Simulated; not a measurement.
# LaP5 (P2_1/m): other levels of theory at one geometry

An exercise on one series of results from a longer session: the logs are not shown, and one member is left open.

Computed with an electronic-structure code (DFT at several levels, plane waves, PAW, unless a step's input says otherwise).

1 further run of the same task is left out (it didn't finish).

**Starting point**

Symmetry: P2_1/m, No. 11, monoclinic system. Conventional cell: a = 4.933 Å, b = 9.719 Å, c = 5.616 Å, α = 90.00°, β = 105.47°, γ = 90.00°. La (site symmetry m) is surrounded by 8 P at 3.01 to 3.14 Å. P (site symmetry m) has 2 P at 2.23 Å and 2 La at 3.01 to 3.04 Å as nearest neighbours. Around P (site symmetry 1) lie 2 P at 2.19 to 2.23 Å and 2 La at 3.08 to 3.14 Å. P (site symmetry 1) is surrounded by 4 P at 2.19 to 3.09 Å and 1 La at 3.11 Å.

Coordinates:

```cif
data_structure
_symmetry_space_group_name_H-M 'P2_1/m'
_symmetry_Int_Tables_number 11
_cell_length_a 4.9329
_cell_length_b 9.7192
_cell_length_c 5.6162
_cell_angle_alpha 90.000
_cell_angle_beta 105.470
_cell_angle_gamma 90.000
_cell_volume 259.51
loop_
_atom_site_label
_atom_site_type_symbol
_atom_site_symmetry_multiplicity
_atom_site_Wyckoff_symbol
_atom_site_fract_x
_atom_site_fract_y
_atom_site_fract_z
_atom_site_occupancy
La1 La 2 e 0.45087 0.25000 0.12404 1
P1 P 2 e 0.21413 0.25000 0.57140 1
P2 P 4 f 0.79489 0.04257 0.89043 1
P3 P 4 f 0.88091 0.09097 0.53750 1
```

An earlier run at PBE left this cell at 21.625 Å³/atom and -0.01 GPa (6×4×6 mesh), metallic.

Levels to run: PBE+SOC; r²SCAN; PBEsol; LDA. Hardware: 4 threads of Intel Xeon Platinum 8259CL at 2.50GHz (Skylake/Cascade Lake), shared host.

The first run:

File input.yaml:

```yaml
crystal:
  lattice:
    - [4.9328876099, 0.0, -0.0046018389]
    - [0.0, 9.7191686051, 0.0]
    - [-1.4930117413, 0.0, 5.4141245262]
  atoms:
    - { symbol: La, position: [0.450867235, 0.25, 0.1240394714] }
    - { symbol: La, position: [0.549132765, 0.75, 0.8759605286] }
    - { symbol: P, position: [0.2141264204, 0.25, 0.5713980164] }
    - { symbol: P, position: [0.7858735796, 0.75, 0.4286019836] }
    - { symbol: P, position: [0.7948888819, 0.0425654811, 0.8904287497] }
    - { symbol: P, position: [0.2051111181, 0.5425654811, 0.1095712503] }
    - { symbol: P, position: [0.2051111181, 0.9574345189, 0.1095712503] }
    - { symbol: P, position: [0.7948888819, 0.4574345189, 0.8904287497] }
    - { symbol: P, position: [0.8809129157, 0.0909694763, 0.5374984054] }
    - { symbol: P, position: [0.1190870843, 0.5909694763, 0.4625015946] }
    - { symbol: P, position: [0.1190870843, 0.9090305237, 0.4625015946] }
    - { symbol: P, position: [0.8809129157, 0.4090305237, 0.5374984054] }
basis:
  ecutwfc: 420
  ecutrho_ratio: 4
kpoints:
  mp_grid: { grid: [6, 4, 6] }
hamiltonian:
  xc: pbe
scf:
  occupations: { method: gaussian, width: 0.05 }
output:
  forces: true
  stress: true
  eigenvalues: true
  populations: true
  hubbard: { sites: [{ species: La, l: f }] }
  dos: { projected: true, de: 0.02 }
  write_density: true
  write_potential: true
  elf: true
  volumetric_format: npy
magnetization:
  noncollinear: true
  spin_orbit: true
```

Launch:

```sh
$ dft run input.yaml --threads 4 --pin off --max-ram 8192MiB --backend cpu --events-out ev --progress --plain --runs-dir out
```

Among the steps run: PBE+SOC; r²SCAN; PBEsol; LDA.

One of the session's tables, all rows but one given; the rest of the session is left out.

```
  level  pressure (GPa)
    PBE             0.0
    LDA            -4.4
 PBEsol               ?
PBE+SOC             0.0
 r²SCAN            -0.6
```

Q: Estimate the row for PBEsol from the others.

**Answer.** pressure (GPa): -2.9. In the column «pressure (GPa)» it lies between LDA (-4.4) and r²SCAN (-0.6).

The pressure runs from -4.4 GPa (LDA) to 0.0 GPa (PBE); a negative pressure means that level wants a smaller cell, a positive one a larger cell. No level opens a gap over 0.05 eV on its mesh. Total energies of different levels have different zeros and can't be compared.

Wall time of the runs with 12 atoms in the input: PBEsol single point, 18 s; LDA single point, 18 s; r2SCAN single point, 38 s; PBE single point, 68 s; PBE single point with spin-orbit coupling, 3.2 min. They ran on 4 threads of Intel Xeon Platinum 8259CL (Skylake/Cascade Lake). Each time covers all that its run computed. The machines were shared, so the times are rough. The program was a development build.
